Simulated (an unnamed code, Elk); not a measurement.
**What DFT gives for GaAs (F-43m)**

The conventional cell has a = 5.658 Å, b = 5.658 Å, c = 5.658 Å, α = 90.00°, β = 90.00°, γ = 90.00°. Ga (atom 1) is surrounded by 4 As at 2.45 Å. As (atom 2) has 4 Ga at 2.45 Å as nearest neighbours.

The unnamed code runs use the cell relaxed by PAW under their functional, Elk runs the cell as listed.

Question: What are its gap and electron mass? (PBEsol, all-electron LAPW in the unnamed code, scalar-relativistic; a = 5.658 Å; k mesh 8×8×8, fixed occupations, basis error target 1 meV/atom)

Answer: Kohn-Sham band edges (the gap between refined extrema, the direct gap on the fine mesh): gap = 0.43 eV, least direct gap = 0.43 eV, electron conductivity mass = 0.025 mₑ, ε∞ without local fields (PAW) = 14.91.

Question: How far does TB-mBJ open the gap? (TB-mBJ, all-electron APW+lo in Elk 11.2.3 with local patches, scalar-relativistic; a = 5.654 Å; k mesh 16×16×16, Fermi-Dirac smearing of 0.027 eV, RKmax 7.5; semilocal: LDA on 16×16×16)

Answer: Kohn-Sham gaps on a k mesh: semilocal gap = 0.28 eV, TB-mBJ gap = 1.69 eV, c = 1.23.

Question: How stiff is it? (PBEsol, all-electron LAPW in the unnamed code, scalar-relativistic; a = 5.658 Å; k mesh 8×8×8, strains of ±0.008, fixed occupations, basis error target 1 meV/atom)

Answer: Elastic moduli (Hill averages, relaxed ions; θ_D from sound speeds over directions): B = 69.5 GPa, G = 43.4 GPa, C11 = 110 GPa, C44 = 55.1 GPa, ν = 0.242, θ_D = 332 K.

Question: How does it vibrate? (PBEsol, all-electron LAPW in the unnamed code, scalar-relativistic; a = 5.658 Å; k mesh 8×8×8, fixed occupations, basis error target 1 meV/atom; q mesh 2×2×2)

Answer: Harmonic phonons by finite displacements (no LO-TO term; negative means unstable): highest mode = 263 cm⁻¹, lowest at L = 57.9 cm⁻¹, lowest at X = 73.1 cm⁻¹, highest at Γ = 263 cm⁻¹.

Question: How does it screen a field? (PBEsol, PAW on the unnamed code's default frozen-core files (fitted under PBE), scalar-relativistic; a = 5.658 Å; k mesh 8×8×8, fixed occupations, cutoff 420 eV)

Answer: Dielectric response and Born charges by linear response (direction means): ε∞ = 14.26, largest |Z*| = 2.12 e, ε₀ = 16.2.

Question: How much do local fields and the kernel change ε∞?

Answer: From 14.91 (independent particles) to 14.26 (linear response), -4 %. The two sums use different k meshes, so a part of a few per cent can be the mesh's.

Caveats: no spin-orbit coupling on heavy atoms (band edges, TB-mBJ); semilocal gaps are low, and light masses and ε∞ follow the gap (band edges); TB-mBJ has no energy functional, levels alone carry meaning (TB-mBJ); constants at zero field, no piezoelectric stiffening (moduli); frozen-core PAW files fitted under PBE, their cores solved anew for the functional of the run (field response); zone-boundary modes aren't tested (field response); field response not resolved by the mesh (field response); semilocal gaps are low, so ε∞ comes out large.

Run times (wall time), on one thread of various AMD EPYC, Arm Neoverse and Intel Xeon processors: PBEsol band structure in the unnamed code (2 runs, 2 atoms), 62 s to 1.7 min each; PBEsol elastic-constant run in the unnamed code (2 atoms), 4 min; PBEsol phonon run in the unnamed code (2 runs), 1.7 to 29 min each. The times give a sense of scale, and aren't a controlled comparison. The hosts were shared, so the times are rough. The unnamed code was a development build.
